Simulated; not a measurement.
# Relaxation of AlRh

Method: DFT PBEsol, scalar-relativistic, plane waves, PAW. Run with 420 eV cutoff, 14×14×14 k-mesh, Gaussian smearing of 0.10 eV, no spin polarisation.

What was changed: biaxial strain in the a-b plane, c and atoms relaxed: +4.5 %.

Input:

```yaml
crystal:
  lattice:
    - [3.1054326899, 0.0, 0.0]
    - [0.0, 3.1054326899, 0.0]
    - [0.0, 0.0, 2.8914698635]
  atoms:
    - { symbol: Al, position: [0.0, 0.0, 0.0] }
    - { symbol: Rh, position: [0.5, 0.5, 0.5] }
basis:
  ecutwfc: 420
kpoints:
  mp_grid: { grid: [14, 14, 14] }
hamiltonian:
  xc: pbesol
scf:
  occupations: { method: gaussian, width: 0.1 }
output:
  forces: true
  stress: true
  eigenvalues: true
relax:
  adjacent_minimum: "off"
  f_tol: 0.008
  max_steps: 40
  cell: { stress_tol: 0.05, fix: [a, b, gamma] }
```

F is the free energy. Steps run on the plane waves of an earlier cell, but the last one, and at times one on the way, on a freshly chosen basis, so a repeated geometry can differ a little in energy. The held parts of the cell keep their stress, so P needn't end at zero.

Steps:

| step | F − F(1) (eV) | largest force component (eV/Å) | V (Å³/atom) | P (GPa) |
| --- | --- | --- | --- | --- |
| 1 | 0.0000 | 0.000 | 13.942 | -10.41 |
| 2 | -0.0003 | 0.000 | 13.873 | -9.48 |
| 3 | -0.0004 | 0.000 | 13.898 | -9.82 |
| 4 | -0.0003 | 0.000 | 13.898 | -9.82 |

Relaxed structure:

```
CELL_PARAMETERS angstrom
3.10543 0.00000 0.00000
0.00000 3.10543 0.00000
0.00000 0.00000 2.88223
ATOMIC_POSITIONS crystal
Al 0.00000 0.00000 0.00000
Rh 0.50000 0.50000 0.50000
```

The structure is tetragonal, space group P4/mmm (No. 123). The conventional cell has a = 3.105 Å, b = 3.105 Å, c = 2.882 Å, α = 90.00°, β = 90.00°, γ = 90.00°. Al (site symmetry 4/mmm) has 8 Rh at 2.63 Å and 2 Al at 2.88 Å as nearest neighbours. Rh (site symmetry 4/mmm) is surrounded by 8 Al at 2.63 Å and 2 Rh at 2.88 Å.

The run converged. The run took of the order of 16 core-seconds.